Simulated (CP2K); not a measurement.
Crystal: TePtSe.

```xyz
3
Lattice="3.9077 0.0000 0.0000 -1.9538 3.3841 0.0000 0.0000 0.0000 5.3424" Properties=species:S:1:pos:R:3 pbc="T T T"
Pt    0.0000    2.2561    5.3023
Te    0.0000    0.0000    1.3496
Se    1.9538    1.1280    4.0330
```

The cell comes from a database or a generator and needn't be the stable form of this composition.

Program: CP2K 2026.2. Alike in all runs: task band structure; no spin polarisation; cell as given; k mesh 8 × 8 × 5.

Question: Order these runs on this cell by their pressure, lowest first.
A. level r2SCAN; potentials or basis POTENTIAL_UZH Pt GTH-SCAN-q18, Te GTH-SCAN-q6, Se GTH-SCAN-q6; TZVP-MOLOPT-SCAN-GTH basis; smearing fermi-dirac 0.05 eV; EPS_DEFAULT 1.0E-9; NGRIDS 4; points a segment of the path (NPOINTS) 10; bands added on the path 2; CUTOFF of the grids 675 Ry
B. level LDA; potentials or basis GTH_POTENTIALS Pt GTH-PADE-q18, Te GTH-PADE-q6, Se GTH-PADE-q6; TZVP-MOLOPT-PBE-GTH basis; smearing fermi-dirac 0.05 eV; EPS_DEFAULT 1.0E-10; NGRIDS 4; points a segment of the path (NPOINTS) 8; bands added on the path 2; CUTOFF of the grids 450 Ry
C. level TASK; potentials or basis POTENTIAL_UZH Pt GTH-SCAN-q18, Te GTH-SCAN-q6, Se GTH-SCAN-q6; TZVP-MOLOPT-SCAN-GTH basis; smearing fermi-dirac 0.1 eV; EPS_DEFAULT 1.0E-10; NGRIDS 5; points a segment of the path (NPOINTS) 6; bands added on the path 6; CUTOFF of the grids 675 Ry

Answer: B (-7.3 GPa), A (1.5 GPa), C (4.8 GPa).

Caveats: the basis of atomic orbitals isn't converged, which shifts pressures, moduli and gaps; the potentials were made for another functional, which shifts forces and pressure (some runs).

Not every run made on this cell is shown here.

Wall times with 3 atoms in the input: LDA band structure, 30 s on one thread of Arm Neoverse V1; r2SCAN band structure, 64 s on one thread of AMD EPYC 9R45 (Zen 5); TASK band structure, 74 s on one thread of AMD EPYC 9R45 (Zen 5). Launch command: `OMP_NUM_THREADS=1 cp2k.psmp -i teptse_bands.inp -o teptse_bands.out`. This isn't a like-for-like benchmark. The hosts were shared with other jobs.
